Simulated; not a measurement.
The system is NbTe2.

```xyz
3
Lattice="3.7205 0.0000 0.0000 -1.8602 3.2220 0.0000 0.0000 0.0000 7.1483" Properties=species:S:1:pos:R:3 pbc="T T T"
Te    0.0000    2.1480    1.8183
Te    1.8602    1.0740    5.3300
Nb    0.0000    0.0000    0.0000
```

Measurements of this composition are mostly on another form, of space group No. 12.

Base run:

| Quantity | Value |
| --- | --- |
| Program | unnamed code |
| Functional | PBEsol |
| Potentials or basis | built-in PAW |
| Cutoff | 420 eV |
| Density cutoff | 1680 eV |
| k mesh | 8 × 8 × 4 |
| Occupations | fermi-dirac, width 0.05 eV |
| Spin | no spin polarisation |
| Hubbard terms | Nb d U = 8 eV |

Its results: band gap on the k mesh none (metal or under the smearing width); pressure 2.0 GPa; largest force 0.272 eV/Å.

Problem. The run is repeated on the same cell with these changes: hubbard terms from Nb d U = 8 eV to Nb d U = 3 eV. What comes out?

Solution. Band gap on the k mesh none (metal or under the smearing width); pressure -2.8 GPa; largest force 0.110 eV/Å.

Caveats: this functional lacks dispersion, which binds the layers, so the pressure and a relaxed spacing across them are unreliable; U without spin polarisation on a metal has little footing; the PAW data sets come from PBE, with cores solved anew for the run's functional, which leaves a small shift of forces and pressure; the U is typed as a test and isn't derived for this compound.

Not every run made on this cell is shown here.

Cost: of two timed runs behind this (PBEsol+U band structure; inputs of 3 atoms), the shorter needed 13 s of wall time and the longer 16 s, on 2 threads of Intel Xeon at 2.5 GHz (Skylake/Cascade Lake). Launch command: `dft run input.yaml --threads 2 --pin off --max-ram 5632MiB --backend cpu --events-out ev --progress --plain --runs-dir out`. The hosts were shared with other jobs. The program was a development build.
